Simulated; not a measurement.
Method: DFT PBE, scalar-relativistic, plane waves, PAW. All cells share a 420 eV cutoff and Γ-centred k meshes spaced about 0.3 Å⁻¹ or finer (0.25 for metals, 2π included). No spin polarisation.

Temperature and zero-point effects are left out.

Two relaxed structures of BaGe:

A.

```yaml
crystal:
  lattice:
    - [2.54000, -6.08181, 0.00000]
    - [2.54000, 6.08181, 0.00000]
    - [0.00000, 0.00000, 4.34394]
  atoms:
    - { symbol: Ba, position: [0.86349, 0.13651, 0.75000] }
    - { symbol: Ba, position: [0.13651, 0.86349, 0.25000] }
    - { symbol: Ge, position: [0.56451, 0.43549, 0.75000] }
    - { symbol: Ge, position: [0.43549, 0.56451, 0.25000] }
```

B.

```yaml
crystal:
  lattice:
    - [5.72140, 0.00000, 0.00000]
    - [0.00000, 11.32294, 0.00000]
    - [0.00000, 0.00000, 3.90531]
  atoms:
    - { symbol: Ba, position: [0.84852, 0.35564, 0.50000] }
    - { symbol: Ba, position: [0.15148, 0.64436, 0.50000] }
    - { symbol: Ba, position: [0.34852, 0.14436, 0.50000] }
    - { symbol: Ba, position: [0.65148, 0.85564, 0.50000] }
    - { symbol: Ge, position: [0.36444, 0.41196, 0.00000] }
    - { symbol: Ge, position: [0.63557, 0.58804, 0.00000] }
    - { symbol: Ge, position: [0.86443, 0.08804, 0.00000] }
    - { symbol: Ge, position: [0.13556, 0.91196, 0.00000] }
```

Question: Which form is favoured at zero pressure, and by what margin per atom?

Answer: A is lower, by 121 meV/atom. A has the CrB type, space group Cmcm (No. 63), 33.6 Å³/atom and no gap on its mesh; B has space group Pbam (No. 55), 31.6 Å³/atom and no gap. Counting Ge atoms around Ba (those within 1.25 times the shortest such distance or 1.15 times the sum of covalent radii, 1.27 where that leaves under three), A has Ba 7 and B has Ba 8. B holds Ge–Ge pairs (shortest 2.53 Å); in A the shortest Ge–Ge distance is 2.68 Å, near bonding range too. The lower one is the more open, so pressure narrows the difference. Both come from trial cells of a structure search. A has the structure into which a cell as deposited in COD relaxes.

With atoms moved at random, A came back. B had no clear such test and can be a saddle point.

Wall time of the runs, where recorded: PBE cell relaxation (4 runs, 4 to 8 atoms), 36 s to 3.1 min each on one thread; PBE phonon run, 4.2 min on 3 threads. They ran on AMD EPYC 9R45 (Zen 5). Launch command of the longest: `dft run input.yaml --threads 3 --pin off --max-ram 7680MiB --backend cpu --events-out ev --progress --plain --runs-dir out`. This isn't a like-for-like benchmark. The hosts were shared with other jobs. The program was a development build.
